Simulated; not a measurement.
A plane-wave DFT run (scalar-relativistic PAW potentials unless the input names others): input and command.

```yaml
crystal:
  lattice:
    - [2.9912167161, -2.1233491524, -0.5665030914]
    - [2.9912167161, 2.1233491524, -0.5665030914]
    - [-2.3766258653, 0.0, 4.2520892904]
  atoms:
    - { symbol: Hg, position: [0.0, 0.0, 0.0] }
    - { symbol: O, position: [0.4403617692, 0.4403617692, 0.3127041493] }
    - { symbol: O, position: [0.5596382308, 0.5596382308, 0.6872958507] }
basis:
  ecutwfc: "400 K"
kpoints:
  mp_grid: { grid: [8, 8, 8] }
hamiltonian:
  xc: r2scan
scf:
  occupations: { method: gaussian, width: 0.02 }
  max_iter: 60
output:
  forces: true
  eigenvalues: true
  stress: true
```

```bash
dft run input.yaml --threads 1 --pin off --max-ram 2560MiB --backend cpu --events-out ev --progress --plain --runs-dir out
```

Question: Will this input run?

Answer: The program refuses it, because of a cutoff in the wrong unit (basis.ecutwfc: 500 → "400 K"). With the sound run's settings it is accepted.

Abridged log:
```
Error: inconsistent input (basis.ecutwfc, kpoints): the smallest per-k basis holds n_pw = 0 plane waves (k-point 1, counted from 0 among those solved) but the deck needs at least 17 band(s) per channel, and no run solves more bands than the smallest per-k basis has plane waves; raise basis.ecutwfc until the smallest per-k basis, which caps the automatic band count, holds at least 17 plane waves
```